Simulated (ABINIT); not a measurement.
# InP (P6_3mc) in ABINIT: convergence with cutoff

Aim: find how far cutoff must go before the results for InP settle, at LDA. This setting moves, with any that are tied to it; all else stays.

Everything below comes from runs of ABINIT 10.8.3 (patched build). Logs are shortened: lines on timing, memory, paths and dates and some standing lists are left out, and cuts for length are marked. The log counts tension as positive stress, the text compression.

### Step 1. The crystal as given

It takes space group P6_3mc (No. 186, hexagonal). The conventional cell has a = 4.168 Å, b = 4.168 Å, c = 6.840 Å, α = 90.00°, β = 90.00°, γ = 120.00°. In (site symmetry 3m) has 4 P at 2.55 to 2.56 Å as nearest neighbours. P (site symmetry 3m) has 4 In at 2.55 to 2.56 Å as nearest neighbours.

Measurements of this composition are mostly on another form, of space group No. 216.

### Step 2. With cutoff 14 Ha

The input, run.abi:

```
# Pseudopotentials
pp_dirpath "./"
pseudos "In.upf, P.upf"

# Structure
acell 3*1.0
rprim
     7.8765875919     0.0000000000     0.0000000000
    -3.9382937958     6.8213249496     0.0000000000
     0.0000000000     0.0000000000    12.9257079275
ntypat 2
znucl 49 15
natom 4
typat 1 1 2 2
xcart
    -0.0000000002     2.4064598078     0.0013423481
     2.0840553269     1.2032299037     3.4213373831
    -0.0000000002     2.4064598078     2.5636607682
     2.0840553269     1.2032299037     5.9836558032 Angstrom

# Plane-wave basis
ecut 14.0

# k points
kptopt 1
ngkpt 6 6 3
nshiftk 1
shiftk 0.0 0.0 0.0

# Exchange and correlation
ixc 7

# Bands and occupations
nband 22
occopt 6
tsmear 0.00367493

# SCF cycle
nstep 100
tolvrs 1.0e-10

# Output
iomode 3
prtwf 0
prtden 0
prteig 0
prtebands 0
enunit 2
```

Potentials or basis: PseudoDojo NC SR LDA v0.4.1 standard.

Command:

```
abinit run.abi > log 2>&1
```

run.abo:

```text
.Version 10.8.3 of ABINIT
 Symmetries : space group P6_3 m c (#186); Bravais hP (primitive hexag.)
================================================================================
 Values of the parameters that define the memory need of the present run
     intxc =       0    ionmov =       0      iscf =       7    lmnmax =       6
     lnmax =       6     mgfft =      45  mpssoang =       3    mqgrid =    3001
     natom =       4  nloc_mem =       1    nspden =       1   nspinor =       1
    nsppol =       1      nsym =      12    n1xccc =    2501    ntypat =       2
    occopt =       6   xclevel =       1
       mpw =        1756          nfft =       40500          nkpt =          14
================================================================================
================================================================================

--------------------------------------------------------------------------------
------------- Echo of variables that govern the present computation ------------
--------------------------------------------------------------------------------
 -outvars: echo values of preprocessed input variables --------
            acell      1.0000000000E+00  1.0000000000E+00  1.0000000000E+00 Bohr
              amu      1.14820000E+02  3.09737620E+01
             ecut      1.40000000E+01 Hartree
           enunit           2
              ixc           7
         kptrlatt        6    0    0      0    6    0      0    0    3
          kptrlen      3.87771238E+01
            natom           4
            nband          22
            ngfft          30      30      45
             nkpt          14
            nstep         100
             nsym          12
           ntypat           2
           occopt           6
           prtden           0
        prtebands           0
           prteig           0
            prtwf           0
            rprim      7.8765875919E+00  0.0000000000E+00  0.0000000000E+00
                      -3.9382937958E+00  6.8213249496E+00  0.0000000000E+00
                       0.0000000000E+00  0.0000000000E+00  1.2925707927E+01
          spgroup         186
           tolvrs      1.00000000E-10
           tsmear      3.67493000E-03 Hartree
            typat      1  1  2  2
           xangst      7.4144802340E-10  2.4064598073E+00  1.3423504095E-03
                       2.0840553260E+00  1.2032299042E+00  3.4213373831E+00
                       7.4144802340E-10  2.4064598073E+00  2.5636607705E+00
                       2.0840553260E+00  1.2032299042E+00  5.9836558032E+00
            xcart      1.4011337008E-09  4.5475499687E+00  2.5366746390E-03
                       3.9382937973E+00  2.2737749855E+00  6.4653906384E+00
                       1.4011337008E-09  4.5475499687E+00  4.8446167360E+00
                       3.9382937973E+00  2.2737749855E+00  1.1307470700E+01
             xred      3.3333333367E-01  6.6666666701E-01  1.9625034491E-04
                       6.6666666700E-01  3.3333333367E-01  5.0019625034E-01
[... 133 lines left out ...]
    3      0.00000000074145     2.40645980725725     2.56366077050954
    4      2.08405532595855     1.20322990424275     5.98365580320000

 cartesian forces (hartree/bohr) at end:
    1      0.00000000000000     0.00000000000000    -0.00000317986502
    2     -0.00000000000000     0.00000000000000    -0.00000317986502
    3     -0.00000000000000    -0.00000000000000     0.00000317986502
    4      0.00000000000000    -0.00000000000000     0.00000317986502
 frms,max,avg= 1.8358959E-06 3.1798650E-06   0.000E+00  0.000E+00  2.251E-09 h/b

 cartesian forces (eV/Angstrom) at end:
    1      0.00000000000000     0.00000000000000    -0.00016351523370
    2     -0.00000000000000     0.00000000000000    -0.00016351523370
    3     -0.00000000000000    -0.00000000000000     0.00016351523370
    4      0.00000000000000    -0.00000000000000     0.00016351523370
 frms,max,avg= 9.4405564E-05 1.6351523E-04   0.000E+00  0.000E+00  1.158E-07 e/A
 length scales=  1.000000000000  1.000000000000  1.000000000000 bohr
              =  0.529177210544  0.529177210544  0.529177210544 angstroms
 Fermi (or HOMO) energy (hartree) =   0.16027   Average Vxc (hartree)=  -0.35640
 Eigenvalues (hartree) for nkpt=  14  k points:
 kpt#   1, nband= 22, wtk=  0.00926, kpt=  0.0000  0.0000  0.0000 (reduced coord)
  -0.38029   -0.38029   -0.37885   -0.37885   -0.37571   -0.37519   -0.37438   -0.37438
  -0.35544   -0.35544   -0.26806   -0.20473   -0.06109    0.11770    0.11770    0.15306
   0.15719    0.15719    0.16348    0.18747    0.29244    0.29246
      occupation numbers for kpt#   1
   2.00000    2.00000    2.00000    2.00000    2.00000    2.00000    2.00000    2.00000
   2.00000    2.00000    2.00000    2.00000    2.00000    2.00000    2.00000    2.01799
   1.99767    1.99767   -0.01334    0.00000    0.00000    0.00000
 prteigrs : prtvol=0 or 1, do not print more k-points.

 Fermi (or HOMO) energy (eV) =   4.36115   Average Vxc (eV)=  -9.69816
 Eigenvalues (   eV  ) for nkpt=  14  k points:
 kpt#   1, nband= 22, wtk=  0.00926, kpt=  0.0000  0.0000  0.0000 (reduced coord)
 -10.34827  -10.34827  -10.30915  -10.30915  -10.22361  -10.20931  -10.18734  -10.18734
  -9.67188   -9.67188   -7.29421   -5.57090   -1.66242    3.20285    3.20285    4.16486
   4.27749    4.27749    4.44857    5.10132    7.95777    7.95817
 prteigrs : prtvol=0 or 1, do not print more k-points.

--- !EnergyTerms
iteration_state     : {dtset: 1, }
comment             : Components of total free energy in Hartree
kinetic             :  8.03844070836851E+01
hartree             :  3.41018517353627E+01
xc                  : -4.25023055280379E+01
Ewald energy        : -8.89734516016591E+01
psp_core            :  3.34600615148531E+00
local_psp           : -1.08248654723531E+02
non_local_psp       : -2.13049073069305E+01
internal            : -1.43197054189626E+02
'-kT*entropy'       :  7.54137377463997E-06
total_energy        : -1.43197046648252E+02
total_energy_eV     : -3.89659014562934E+03
band_energy         : -7.56855335845465E+00
...

 Cartesian components of stress tensor (hartree/bohr^3)
  sigma(1 1)=  1.26884471E-02  sigma(3 2)=  0.00000000E+00
  sigma(2 2)=  1.26884471E-02  sigma(3 1)=  0.00000000E+00
  sigma(3 3)=  1.26860808E-02  sigma(2 1)= -3.84963743E-13

-Cartesian components of stress tensor (GPa)         [Pressure= -3.7328E+02 GPa]
- sigma(1 1)=  3.73307002E+02  sigma(3 2)=  0.00000000E+00
- sigma(2 2)=  3.73307002E+02  sigma(3 1)=  0.00000000E+00
- sigma(3 3)=  3.73237385E+02  sigma(2 1)= -1.13260244E-08

== END DATASET(S) ==============================================================
================================================================================

 -outvars: echo values of variables after computation  --------
            acell      1.0000000000E+00  1.0000000000E+00  1.0000000000E+00 Bohr
           etotal     -1.4319704665E+02
            fcart      1.5383442846E-28  2.2697511330E-28 -3.1798650194E-06
                      -5.1278142820E-29  3.4539691155E-28 -3.1798650194E-06
                      -1.1964899991E-28 -2.4671207967E-28  3.1798650194E-06
                       1.7092714273E-29 -3.2565994517E-28  3.1798650194E-06
            rprim      7.8765875919E+00  0.0000000000E+00  0.0000000000E+00
                      -3.9382937958E+00  6.8213249496E+00  0.0000000000E+00
                       0.0000000000E+00  0.0000000000E+00  1.2925707927E+01
           strten      1.2688447108E-02  1.2688447108E-02  1.2686080848E-02
                       0.0000000000E+00  0.0000000000E+00 -3.8496374331E-13
           xangst      7.4144802340E-10  2.4064598073E+00  1.3423504095E-03
                       2.0840553260E+00  1.2032299042E+00  3.4213373831E+00
                       7.4144802340E-10  2.4064598073E+00  2.5636607705E+00
                       2.0840553260E+00  1.2032299042E+00  5.9836558032E+00
             xred      3.3333333367E-01  6.6666666701E-01  1.9625034491E-04
                       6.6666666700E-01  3.3333333367E-01  5.0019625034E-01
                       3.3333333367E-01  6.6666666701E-01  3.7480475059E-01
                       6.6666666700E-01  3.3333333367E-01  8.7480475059E-01
 Calculation completed.
```

It took 25 s on 1 thread of Arm Neoverse V1, shared host; peak memory 0.06 GiB.

Results:

* Free energy: -3896.5901 eV
* Band gap on the k mesh: 0.17 eV, direct
* Valence electrons inside the program's atomic spheres: In 9.77, 9.84; P 2.72, 2.74

### Step 3. With cutoff 17.5 Ha

Changes to run.abi since step 2:

```diff
@@ -21,3 +21,3 @@
 # Plane-wave basis
-ecut 14.0
+ecut 17.5
```

Potentials or basis: PseudoDojo NC SR LDA v0.4.1 standard.

Command:

```
abinit run.abi > log 2>&1
```

Run time: 28 s. Hardware: 1 thread of Arm Neoverse V1, shared host; peak memory 0.07 GiB.

Results (log left out):

| Quantity | Value |
| --- | --- |
| Free energy | -3955.6605 eV |
| Largest force | 0.004 eV/Å |
| Band gap on the k mesh | 0.34 eV, direct |
| Valence electrons inside the program's atomic spheres | In 9.87; P 2.73 |

### Step 4. With cutoff 21 Ha

Changes to run.abi since step 3:

```diff
@@ -21,3 +21,3 @@
 # Plane-wave basis
-ecut 17.5
+ecut 21.0
```

Command:

```
abinit run.abi > log 2>&1
```

It took 39 s on 1 thread of Arm Neoverse V1, shared host; peak memory 0.08 GiB.

It converged, with:

```yaml
Free_energy: -3977.0449 eV
Band_gap_on_the_k_mesh: 0.40 eV, direct
Valence_electrons_inside_the_program's_atomic_spheres: In 9.90; P 2.73
```

### Step 5. With cutoff 24.5 Ha

Changes to run.abi since step 4:

```diff
@@ -21,3 +21,3 @@
 # Plane-wave basis
-ecut 21.0
+ecut 24.5
```

Command:

```
abinit run.abi > log 2>&1
```

Wall time 50 s (1 thread of Arm Neoverse V1, shared host); peak memory 0.08 GiB.

Results (log left out):

```
Free energy                                           : -3983.2086 eV
Band gap on the k mesh                                : 0.42 eV, direct
Valence electrons inside the program's atomic spheres : In 9.90; P 2.76
```

### Step 6. With cutoff 30 Ha

Changes to run.abi since step 5:

```diff
@@ -21,3 +21,3 @@
 # Plane-wave basis
-ecut 24.5
+ecut 30.0
```

Potentials or basis: PseudoDojo NC SR LDA v0.4.1 standard.

Command:

```
abinit run.abi > log 2>&1
```

Wall time 67 s (1 thread of Arm Neoverse V1, shared host); peak memory 0.1 GiB.

It converged, with:

```
Free energy                                           : -3984.6740 eV
Band gap on the k mesh                                : 0.42 eV, direct
Valence electrons inside the program's atomic spheres : In 9.90; P 2.74
```

### Step 7. With cutoff 35 Ha

Changes to run.abi since step 6:

```diff
@@ -21,3 +21,3 @@
 # Plane-wave basis
-ecut 30.0
+ecut 35.0
```

Command:

```
abinit run.abi > log 2>&1
```

Wall time 93 s (1 thread of Arm Neoverse V1, shared host); peak memory 0.11 GiB.

Results (log left out):

- Free energy: -3984.7187 eV
- Pressure: -2.7 GPa
- Band gap on the k mesh: 0.42 eV, direct
- Valence electrons inside the program's atomic spheres: In 9.90; P 2.74

### Step 8. With cutoff 40 Ha

Changes to run.abi since step 7:

```diff
@@ -21,3 +21,3 @@
 # Plane-wave basis
-ecut 35.0
+ecut 40.0
```

Command:

```
abinit run.abi > log 2>&1
```

It took 1.8 min on 1 thread of Arm Neoverse V1, shared host; peak memory 0.13 GiB.

Results (log left out):

| Quantity | Value |
| --- | --- |
| Free energy | -3984.7194 eV |
| Pressure | -2.7 GPa |
| Band gap on the k mesh | 0.42 eV, direct |
| Valence electrons inside the program's atomic spheres | In 9.90; P 2.73, 2.74 |

### Step 9. With cutoff 47 Ha

Changes to run.abi since step 8:

```diff
@@ -21,3 +21,3 @@
 # Plane-wave basis
-ecut 40.0
+ecut 47.0
```

Potentials or basis: PseudoDojo NC SR LDA v0.4.1 standard.

Command:

```
abinit run.abi > log 2>&1
```

It took 2.4 min on 1 thread of Arm Neoverse V1, shared host; peak memory 0.15 GiB.

The run converged. Its results:

| Quantity | Value |
| --- | --- |
| Free energy | -3984.7198 eV |
| Pressure | -2.7 GPa |
| Band gap on the k mesh | 0.42 eV, direct |
| Valence electrons inside the program's atomic spheres | In 9.90; P 2.74 |

### Step 10. With cutoff 56 Ha

Changes to run.abi since step 9:

```diff
@@ -21,3 +21,3 @@
 # Plane-wave basis
-ecut 47.0
+ecut 56.0
```

Command:

```
abinit run.abi > log 2>&1
```

It took 3.2 min on 1 thread of Arm Neoverse V1, shared host; peak memory 0.18 GiB.

Results (log left out):

* Free energy: -3984.7207 eV
* Pressure: -2.7 GPa
* Band gap on the k mesh: 0.42 eV, direct
* Valence electrons inside the program's atomic spheres: In 9.90; P 2.74

### Step 11. Summary

```csv
cutoff,energy less the tightest run (meV/atom),largest force (eV/Å),gap on the mesh (eV),SCF cycles,CPU time (s),peak memory (GiB)
14 Ha,22032.63,0.000,0.171,13,25,0.06
17.5 Ha,7265.03,0.004,0.344,11,28,0.07
21 Ha,1918.93,0.003,0.404,11,39,0.08
24.5 Ha,378.02,0.003,0.419,12,50,0.08
30 Ha,11.66,0.003,0.421,12,67,0.1
35 Ha,0.49,0.003,0.420,12,93,0.11
40 Ha,0.32,0.003,0.420,12,110,0.13
47 Ha,0.20,0.003,0.420,12,140,0.15
56 Ha,0.00,0.003,0.420,12,190,0.18
```

Against the tightest run, the energy stays within 1 meV/atom from 35 Ha on; the largest force stays within 0.005 eV/Å from 14 Ha on; the gap on the mesh stays within 0.01 eV from 24.5 Ha on. The tightest run that finished is the yardstick and may itself not be fully converged.

Caveats: spin-orbit coupling is left out, which moves the levels of the heavy elements.
